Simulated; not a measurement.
A plane-wave DFT run (scalar-relativistic PAW potentials unless the input names others): input and command.

```yaml
crystal:
  lattice:
    - [0.0, 2.5055830895, 2.5055830895]
    - [2.5055830895, 0.0, 2.5055830895]
    - [2.5055830895, 2.5055830895, 0.0]
  atoms:
    - { symbol: Zr, position: [0.0, 0.0, 0.0] }
    - { symbol: S, position: [0.5, 0.5, 0.5] }
basis:
  ecutwfc: 420
kpoints:
  mp_grid: { grid: [1, 1, 1] }
hamiltonian:
  xc: pbesol
scf:
  occupations: { method: gaussian, width: 0.15 }
  max_iter: 80
output:
  forces: true
  eigenvalues: true
  stress: true
```

```bash
dft run input.yaml --threads 2 --pin off --max-ram 5120MiB --backend cpu --events-out ev --progress --plain --runs-dir out
```

Abridged log:
```
Pseudopotentials: kind: paw
Pseudopotential: Zr, paw, valence charge 12, recommended cutoff 420 eV (normal)
Pseudopotential: S, paw, valence charge 6, recommended cutoff 420 eV (normal)
Functional definition: PBEsol
Crystal: 2 atoms, lattice volume = 31.460 Å³
Basis set: ecut = 420 eV, 609 PW (Γ), exchange–correlation on 48×48×48 points (8 copies of the dense FFT grid, shifted against one another)
Bands: 13, of which v1, the nominal top of the filled ones, is band 9 counted from 1 (8 counted from 0)
Symmetry: 48 space group operations
Space group: Fm-3m (ITA 225), of the structure as read, at distance tolerance 3.2e-5 Å
k-points: 1
Initial density: superposition of atomic densities (neutral atoms: chi_scale 0, normalization atom), corrected by the library's trained network
Initial wavefunctions: pseudopotential atomic-orbital guess
Functional: x = pbesol(κ = 0.804, μ = 0.12345679), c = pbesol(β = 0.046)
SCF iter   1: F=—  HF=-5002.380644 eV  |F-HF|=—  |Δ(HF+E_count)|=         —  Δρ=9.66e-2  dr2=4.60e0  ethr=1.77e-3  ⟨swp⟩=5.0  Hψ=68  notcnv=0
SCF iter   2: F=—  HF=-5003.317423 eV  |F-HF|=—  |Δ(HF+E_count)|=   9.37e-1  Δρ=2.44e-1  dr2=3.19e1  ethr=1.77e-3  ⟨swp⟩=5.0  Hψ=125  notcnv=0  recentre
automatic band count: the SCF goes on with 17 bands, as 13 were too few: the levels above may hold too much charge
SCF iter   3: F=—  HF=-5001.603443 eV  |F-HF|=—  |Δ(HF+E_count)|=    1.71e0  Δρ=7.27e-2  dr2=2.75e0  ethr=1.77e-3  ⟨swp⟩=4.0  Hψ=47  notcnv=0
SCF iter   4: F=—  HF=-5000.927032 eV  |F-HF|=—  |Δ(HF+E_count)|=   6.76e-1  Δρ=4.56e-2  dr2=1.12e0  ethr=1.77e-3  ⟨swp⟩=3.0  Hψ=31  notcnv=0
SCF iter   5: F=—  HF=-5002.600597 eV  |F-HF|=—  |Δ(HF+E_count)|=    1.67e0  Δρ=2.35e-1  dr2=2.98e1  ethr=1.77e-3  ⟨swp⟩=3.0  Hψ=36  notcnv=0  recentre
SCF iter   6: F=—  HF=-5000.931836 eV  |F-HF|=—  |Δ(HF+E_count)|=    1.67e0  Δρ=1.10e-1  dr2=6.57e0  ethr=1.77e-3  ⟨swp⟩=2.0  Hψ=27  notcnv=0
SCF iter   7: F=—  HF=-5000.888167 eV  |F-HF|=—  |Δ(HF+E_count)|=   4.37e-2  Δρ=4.19e-2  dr2=9.59e-1  ethr=1.77e-3  ⟨swp⟩=2.0  Hψ=29  notcnv=0
SCF iter   8: F=—  HF=-5000.791271 eV  |F-HF|=—  |Δ(HF+E_count)|=   9.69e-2  Δρ=2.50e-2  dr2=3.39e-1  ethr=1.77e-3  ⟨swp⟩=1.0  Hψ=25  notcnv=0
SCF iter   9: F=—  HF=-5000.774704 eV  |F-HF|=—  |Δ(HF+E_count)|=   1.66e-2  Δρ=1.11e-3  dr2=5.51e-4  ethr=1.77e-3  ⟨swp⟩=1.0  Hψ=15  notcnv=0
SCF iter  10: F=—  HF=-5000.775116 eV  |F-HF|=—  |Δ(HF+E_count)|=   4.13e-4  Δρ=4.55e-3  dr2=1.13e-2  ethr=3.06e-6  ⟨swp⟩=2.0  Hψ=21  notcnv=0
SCF iter  11: F=—  HF=-5000.774729 eV  |F-HF|=—  |Δ(HF+E_count)|=   3.88e-4  Δρ=9.43e-4  dr2=4.94e-4  ethr=3.06e-6  ⟨swp⟩=1.0  Hψ=15  notcnv=0
SCF iter  12: F=—  HF=-5000.774723 eV  |F-HF|=—  |Δ(HF+E_count)|=   5.16e-6  Δρ=4.20e-4  dr2=8.72e-5  ethr=2.75e-6  ⟨swp⟩=1.0  Hψ=15  notcnv=0
SCF iter  13: F=—  HF=-5000.774712 eV  |F-HF|=—  |Δ(HF+E_count)|=   1.10e-5  Δρ=2.51e-4  dr2=3.30e-5  ethr=4.85e-7  ⟨swp⟩=1.0  Hψ=15  notcnv=0
SCF iter  14: F=—  HF=-5000.774712 eV  |F-HF|=—  |Δ(HF+E_count)|=   3.22e-7  Δρ=1.90e-4  dr2=1.95e-5  ethr=1.83e-7  ⟨swp⟩=1.0  Hψ=15  notcnv=0
SCF iter  15: F=—  HF=-5000.774711 eV  |F-HF|=—  |Δ(HF+E_count)|=   6.27e-7  Δρ=4.94e-5  dr2=1.32e-6  ethr=1.08e-7  ⟨swp⟩=1.0  Hψ=15  notcnv=0
SCF iter  16: F=-5000.774711 eV  HF=-5000.774711 eV  |F-HF|=3.42e-8  |Δ(HF+E_count)|=   4.30e-8  Δρ=8.59e-6  dr2=4.04e-8  ethr=5.56e-10  ⟨swp⟩=7.0  Hψ=72  notcnv=0
SCF 1 converged in 16 iterations: F = -5000.774711 eV  dr2 = 4.04e-8
SCF converged after 16 iterations
Free energy (F): -5000.774711 eV
Harris-Foulkes:  -5000.774711 eV  (|F-HF|=3.42e-8)
Internal energy: -5000.418628 eV  (E = F + TS)
E sigma→0 (E₀):  -5000.596670 eV
Entropy (-TS):   -0.356083 eV (-178.042 meV/atom)
Fermi energy:    14.961381 eV
--- Forces (eV/Å), atoms counted from 1 ---
  atom   1  Zr     0.00000000     0.00000000     0.00000000
  atom   2  S      0.00000000     0.00000000     0.00000000
--- Stress (GPa, compression-positive) ---
       95.268208       0.000000       0.000000
        0.000000      95.268208       0.000000
        0.000000       0.000000      95.268208
  P = ⅓ Tr σ = 95.2682 GPa (952.682 kbar)
```

Question: What is wrong with this input?

Answer: The fault is one k-point for a small cell (kpoints.mp_grid.grid: [20, 20, 20] → [1, 1, 1], the first being the value of the sound run). Setting it back cures it. The run converged all the same, with an energy at zero smearing 7.9 eV/atom above the reference's, pressure 95.27 GPa, largest force 0.000 eV/Å, no gap on the mesh, so convergence alone doesn't show that an input is right. A reference run from the same start on usual settings converged with pressure 16.52 GPa, largest force 0.000 eV/Å, no gap on the mesh.

It took 0.99 s on 2 threads of Intel(R) Xeon(R) Processor @ 2.70GHz, with other jobs on the host, peak memory 0.29 GiB.